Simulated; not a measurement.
Runs of the program on MoPt2. The structure is orthorhombic, space group Immm (No. 71). The conventional cell has a = 2.748 Å, b = 3.915 Å, c = 8.238 Å, α = 90.00°, β = 90.00°, γ = 90.00°. Pt (site symmetry mm2) has 3 Pt at 2.42 to 2.75 Å and 4 Mo at 2.68 Å as nearest neighbours. Around Mo (site symmetry mmm) lie 10 Pt at 2.68 to 2.91 Å and 2 Mo at 2.75 Å.

```tsv
task	spin	k mesh	points for each segment of the path	atoms under strain	gap on the mesh (eV)	pressure (GPa)	largest force (eV/Å)
band structure	SOC, no magnetisation	12 × 12 × 12	14	-	none	11.0	4.92
phonons	off	10 × 10 × 10	-	-	none	-	-
elastic constants	off	10 × 10 × 10	-	clamped	none	(b)	4.91
band structure	off	12 × 12 × 12	14	-	none	(a)	4.93
```

Alike in all rows: level PBEsol; potentials or basis built-in PAW; cell as given; cutoff (eV) 420; smearing fermi-dirac 0.05 eV.

Q: Estimate the missing entries.

A: (a) 11.4; (b) 11.2.

Caveats: the PAW data sets come from PBE, with cores solved anew for the run's functional, which leaves a small shift of forces and pressure; forces of over 1 eV/Å show positions far from the minimum, so gaps and moduli don't describe the material at rest (some runs); the cell is more than 3 GPa from zero pressure, which shifts response properties (some runs); elastic constants of metals need much finer meshes, so these are rough (some runs); spin-orbit coupling is left out, which moves the levels of the heavy elements (some runs).

A k mesh can miss the band edges, and rows without SOC leave out spin-orbit coupling on Mo, Pt.

A gap of «none» marks a metal or a gap under the smearing width.

Wall times: PBEsol band structure (3 atoms), 4.8 s; PBEsol band structure with spin-orbit coupling (3 atoms), 45 s; PBEsol phonon run, 75 s; PBEsol elastic-constant run (3 atoms), 87 s. They ran on 2 threads of AMD EPYC 9R45 (Zen 5) or Intel Xeon Platinum 8375C (Ice Lake). Launch command: `dft run input.yaml --threads 2 --pin off --max-ram 5632MiB --backend cpu --events-out ev --progress --plain --runs-dir out`. This isn't a like-for-like benchmark. The hosts were shared, and the program was a development build.
